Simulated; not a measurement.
Computed with an electronic-structure code, not measured. Plane-wave DFT: an element X is put into a periodic supercell of the crystal below and the atoms relax. X is one of the candidates, and is told by the neutral defect's formation energy over the elements (uncorrected), its moments where the run had spin, and its relaxed neighbours, eight at most.

```
cell
1.0
     3.1138    0.0000    0.0000
    -1.5569    2.6966    0.0000
     0.0000    0.0000    4.9836
Al N
2 2
Direct
  0.6667 0.3333 0.4990
  0.3333 0.6667 0.9990
  0.6667 0.3333 0.8810
  0.3333 0.6667 0.3810
```

- host atoms in supercell: 36
- functional: PBEsol
- wave cutoff: 420 eV
- k mesh: 2, 2, 2
- k shift: 0.5, 0.5, 0.5 mesh steps
- gaussian smearing: 0.02 eV
- start displacement: 0 angstrom
- electrons started on: no chosen atoms
- candidate elements: P, Cu, Se, Br, Sr, Bi
- found formation energy: 5.843 eV
- found moment change of cell: 1 muB
- found absolute moment of cell: 1.06 muB
- found largest move from host sites: 0.381 angstrom
- found added atom moment: 0.04 muB

```json
{"supercell vector": "A", "supercell times a (host cell vectors)": "2", "supercell times b (host cell vectors)": "1", "supercell times c (host cell vectors)": "-1"}
{"supercell vector": "B", "supercell times a (host cell vectors)": "-1", "supercell times b (host cell vectors)": "-2", "supercell times c (host cell vectors)": "-1"}
{"supercell vector": "C", "supercell times a (host cell vectors)": "-1", "supercell times b (host cell vectors)": "1", "supercell times c (host cell vectors)": "-1"}
```

```csv
change element,change kind,change place a (host cell vectors),change place b (host cell vectors),change place c (host cell vectors)
X,on Al,-0.3333,-0.6667,-0.501
```

```tsv
found neighbour element	found neighbour distance (angstrom)
N	2.259
N	2.259
N	2.259
N	2.325
N	2.976
```

Question: Which element is X?

Answer: Sr.

Caveats: the atoms kept the symmetry of the start, so a distorted state could lie lower; the supercell is small.

Time and hardware: 5 timed runs behind this needed 1.7 to 68 s of wall time each (median 4.2 s), on 8 threads of Arm Neoverse N1. Of these: PBEsol single point (36 atoms), 3.6 s; PBEsol cell relaxation (4 atoms), 4.2 s; PBEsol phonon run, 10 s; PBEsol relaxation (36 atoms), 68 s. Launch command: `dft run input.yaml --threads 8 --pin off --max-ram 16384MiB --backend cpu --events-out ev --progress --plain --runs-dir out`. This isn't a like-for-like benchmark. The machines were shared, so the times are rough. The program was a development build.
